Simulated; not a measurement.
Method: DFT PBE, scalar-relativistic, plane waves, PAW. All cells share a 420 eV cutoff and Γ-centred k meshes spaced at most about 0.3 Å⁻¹ (about 0.25 or finer for metals, 2π included). No spin polarisation.

These are static total energies at zero pressure.

Question: Order these relaxed structures of BiAu2 by energy, lowest first, with the energy over the lowest of them.
A.

```
Bi Au
1.0
     0.00000    4.04209    4.04209
     4.04209    0.00000    4.04209
     4.04209    4.04209    0.00000
Bi Au
2 4
Direct
  0.00000 0.00000 0.00000
  0.25000 0.25000 0.25000
  0.62500 0.62500 0.12500
  0.62500 0.12500 0.62500
  0.62500 0.62500 0.62500
  0.12500 0.62500 0.62500
```

B.

```
Bi Au
1.0
     0.00000    3.39120    3.39120
     3.39120    0.00000    3.39120
     3.39120    3.39120    0.00000
Bi Au
1 2
Direct
  0.00000 0.00000 0.00000
  0.25000 0.25000 0.25000
  0.75000 0.75000 0.75000
```

C.

```
Bi Au
1.0
     1.95633    1.12949    5.54058
    -1.95633    1.12949    5.54058
     0.00000   -2.25897    5.54058
Bi Au
1 2
Direct
  0.00000 0.00000 0.00000
  0.78172 0.78172 0.78172
  0.21829 0.21829 0.21829
```

Answer: A (0 meV/atom), C (114 meV/atom), B (169 meV/atom). Forms: A cubic Laves (C15) type, Fd-3m; C cadmium chloride type, R-3m; B fluorite type, Fm-3m. Counting all near atoms (those within 1.25 times the shortest distance at each site; a plus sign parts nearer from farther groups): A has Bi 16, Au 6+6; C has Bi 6+2, Au 6; B has Bi 8, Au 4+6. Origin: A, reached from a cell as deposited in COD, among other starts; B and C, invented.

Spin–orbit coupling, which can matter for Au and Bi, is left out. Cells relaxed within their symmetry can be saddle points. Some candidate types were left out of the draw beforehand, so a known form may be missing.
